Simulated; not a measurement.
## Two inputs for TiH8N2F6

Cell: a structure deposited in the COD whose atoms were relaxed with PBE, the cell held.

```cif
data_TiH8N2F6
_symmetry_space_group_name_H-M 'P-3m1'
_symmetry_Int_Tables_number 164
_cell_length_a 5.9200
_cell_length_b 5.9200
_cell_length_c 4.7020
_cell_angle_alpha 90.000
_cell_angle_beta 90.000
_cell_angle_gamma 120.000
loop_
_atom_site_label
_atom_site_type_symbol
_atom_site_symmetry_multiplicity
_atom_site_Wyckoff_symbol
_atom_site_fract_x
_atom_site_fract_y
_atom_site_fract_z
Ti Ti 1 a 0.0000 0.0000 0.0000
H2 H 2 d 0.6667 0.3333 0.9106
H4 H 6 i 0.7610 0.5220 0.6163
N N 2 d 0.6667 0.3333 0.6919
F F 6 i 0.3030 0.1515 0.2276
```

One atom of each set is listed.

Reference run. All values are calculated (DFT, PBE, plane waves and PAW, scalar-relativistic, 420 eV cutoff, Γ-centred 5×5×5 k-points, Fermi–Dirac smearing 0.02 eV), not measured.

(1) The input is changed as follows: `scf.convergence.dr2_threshold`: not typed → 1e-11; `basis.ecutwfc`: not typed → 550 eV. What happens to V_zz (10²¹ V/m²) and η?

Results:

(1) 

| site | V_zz reference | η reference | V_zz changed | η changed |
| --- | --- | --- | --- | --- |
| Ti | 0.58 | 0.00 | 0.58 | 0.00 |
| H2 | 3.12 | 0.00 | 3.09 | 0.00 |
| H4 | 3.01 | 0.01 | 2.98 | 0.01 |
| N | 0.40 | 0.00 | 0.40 | 0.00 |
| F | 4.53 | 0.08 | 4.55 | 0.08 |

The largest change of V_zz is on H4, from 3.01 to 2.98. In per cent, |V_zz| changes by +1 on Ti, -1 on H, 0 on F (all sites that start above 0.5).

On the reference run: The lattice is static: at room temperature ammonium may turn and average the couplings of its hydrogen. The entry's hydrogen positions were far off; the other atoms hardly move on relaxation.

Of two timed runs behind this (inputs of 17 atoms), the shorter took 20 s of wall time and the longer 43 s, on one thread of Arm Neoverse V1. Launch command: `dft run input.yaml --threads 1 --pin off --max-ram 3072MiB --backend cpu --events-out ev --progress --plain --runs-dir out`. The hosts were shared, and the program was a development build.
